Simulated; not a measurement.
AgI, one cell by several methods

```xyz
2
Lattice="0.0000 3.0335 3.0335 3.0335 0.0000 3.0335 3.0335 3.0335 0.0000" Properties=species:S:1:pos:R:3 pbc="T T T"
Ag    0.0000    0.0000    0.0000
I     3.0335    3.0335    3.0335
```

Atom numbers follow the list: Ag1, I2.

The cell is COD entry 1509386, as deposited and not checked against the literature; nothing was relaxed.

Spin–orbit coupling is left out, though it moves levels of the heavy atoms by tenths of an eV or more.

Levels of theory: DFT, PBEsol, PAW with the program's default frozen-core files, scalar-relativistic; DFT, PBEsol, all-electron PAW with datasets made for the crystal, scalar-relativistic; DFT, PBEsol, all-electron LAPW, scalar-relativistic.

For PAW: a Γ-centred 8×8×8 k mesh, Fermi–Dirac smearing of 0.02 eV, cutoff 420 eV, no spin polarisation; the PAW files were made with PBE, and the program remakes their frozen cores for this functional. The crystal-made all-electron datasets (AE datasets) take a cutoff of 240 eV at this cell. LAPW targets a basis error of 0.25 meV/atom. The runs share mesh, smearing and spin set-up. Plane-wave (PAW) pressures include the program's estimate of the Pulay term.

Stress and pressure are positive in compression.

Levels count from the top of the valence band.

```json
{"quantity": "pressure (GPa)", "PAW": "-1.71", "AE datasets": "-1.70", "LAPW": "-1.70"}
{"quantity": "band gap (eV)", "PAW": "0.496", "AE datasets": "0.497", "LAPW": "0.497"}
{"quantity": "highest filled level at L (eV)", "PAW": "0.000", "AE datasets": "0.000", "LAPW": "0.000"}
{"quantity": "lowest empty level at L (eV)", "PAW": "3.145", "AE datasets": "3.144", "LAPW": "3.144"}
{"quantity": "highest filled level at Γ (eV)", "PAW": "-1.423", "AE datasets": "-1.423", "LAPW": "-1.423"}
{"quantity": "lowest empty level at Γ (eV)", "PAW": "0.887", "AE datasets": "0.888", "LAPW": "0.887"}
```

PAW's pressure differs from the LAPW value by about 0.01 GPa or less. Datasets made for the crystal and LAPW share parts of one code, so their agreement isn't an independent check.

Time and hardware: 3 timed runs behind this (inputs of 2 atoms) needed 10 to 18 s of wall time each, on one thread of Arm Neoverse V2. Launch command: `dft run input.yaml --threads 1 --pin off --max-ram 3072MiB --backend cpu --events-out ev --progress --plain --runs-dir out`. The hosts were shared, and the program was a development build.
